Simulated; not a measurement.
A single-point calculation of InGaP2 (Cm) from a database of computed structures with the program, at the level r2SCAN. The cell was relaxed with r2SCAN and then strained (uniaxial +0.73 % along x, other directions held), with the atoms relaxed again with r2SCAN; k points keep the names of the unstrained zone.

```yaml
crystal:
  lattice:
    - [2.0220789523, 1.1589872207, 6.5848576661]
    - [-2.0220789523, 1.1589872207, 6.5848576661]
    - [0.0, -2.3179744415, 6.5848576661]
  atoms:
    - { symbol: In, position: [0.5011245349, 0.5011245349, 0.4990766217] }
    - { symbol: Ga, position: [0.0001854794, 0.0001854794, 0.0001988189] }
    - { symbol: P, position: [0.1191686963, 0.1191686963, 0.1200107551] }
    - { symbol: P, position: [0.6295202894, 0.6295202894, 0.6307128043] }
kpoints:
  mp_grid: { grid: [8, 8, 8] }
  band_path:
    path:
      - [0.0, 0.0, 0.0]
      - [-0.5, -0.5, -0.5]
      - [-0.5, -0.1873191962, -0.8126808038]
      - [-0.1873191962, 0.1873191962, -0.5]
      - [0.0, 0.0, -0.5]
      - [0.0, 0.3436595981, -0.3436595981]
      - [-0.3436595981, 0.0, -0.6563404019]
      - [-0.5, 0.0, -0.5]
    npoints: 1
hamiltonian:
  xc: r2scan
scf:
  occupations: { method: fixed }
  n_extra_bands: 5
output:
  forces: true
  stress: true
  eigenvalues: true
```

In the abridged output below, numbers in square brackets stand for lines, or ends of lines, that were taken out.
```
scf.n_extra_bands = 5 over 18 filled bands (N_el = 36.0): the run solves 23 bands
Functional definition: r2SCAN
Crystal: 4 atoms, lattice volume = 92.592 Å³
Basis set: ecut = 500 eV, 2399 PW (Γ), FFT grids on a1−a3, a2−a3, a3
Symmetry: 2 space group operations
Space group: Cm (ITA 8)
k-points: 150 of 512 (time reversal used)
SCF 1 converged in 7 iterations: F = -10922.053490 eV  dr2 = 2.79e-8
NSCF: frozen V_eff on 8 k-points
SCF converged after 7 iterations
Free energy (F): -10922.053490 eV
[1]
--- Forces (eV/Å), atoms counted from 1 ---
  atom   1  In      0.00000    -0.00167    -0.00230
  atom   2  Ga      0.00000      0.00087      0.00249
  atom   3  P       0.00000      0.00180      0.00195
  atom   4  P       0.00000    -0.00100    -0.00215
--- Stress (GPa, compression-positive) ---
[2]
--- Band table (eV; the first three rows and the last of 150) ---
[3]
```

The rows of the band table are 0: (0, 0, 0) = Γ, 1: (0, 0, 1/8), 2: (0, 0, 1/4), 149: (-1/2, -1/2, -1/2) = T.

Problem. Give the withheld lines. They hold the Fermi energy and the band table, the stress.

Solution.
```
[1]
Fermi energy:    6.740346 eV
[2]
       -1.013088       0.000000       0.000000
        0.000000      -0.359288       0.086179
        0.000000       0.086179      -0.246142
  P = ⅓ Tr σ = -0.5395 GPa (-5.395 kbar)
[3]
  k-point 0: bands = […, 0.3403, 5.4356, 5.4774, 6.5359, 6.6935, 6.7403, 7.7632, 8.7835, 10.7815, 10.8330, …]
  k-point 1: bands = […, 0.4489, 4.4201, 5.2368, 5.4747, 6.3227, 6.3507, 8.7606, 9.5449, 10.6187, 11.2927, …]
  k-point 2: bands = […, 0.6333, 3.0675, 3.7354, 4.8384, 5.6025, 5.6999, 9.2169, 10.0566, 10.5600, 12.1096, …]
  k-point 149: bands = […, 2.7248, 3.0833, 5.6644, 5.7005, 6.2908, 6.3445, 8.2303, 9.5081, 11.2804, 11.3332, …]
```
The trailing digits, and the zero of the energies, depend on the potentials and thresholds.

With r2SCAN the gap is 1.02 eV and direct, at Γ. The mean pressure at these positions is -0.54 GPa, compression counted positive.

Run as `dft run input.yaml --threads 4 --pin off --max-ram 4608MiB --backend cpu --events-out ev --progress --plain --runs-dir out`. It took 27 s on 4 threads of Arm Neoverse V1, with other jobs on the host; peak host memory 0.76 GiB.

No spin polarisation and no zero-point or thermal motion.

Spin-orbit coupling is left out, which matters wherever the heavy atoms make up the band edges.
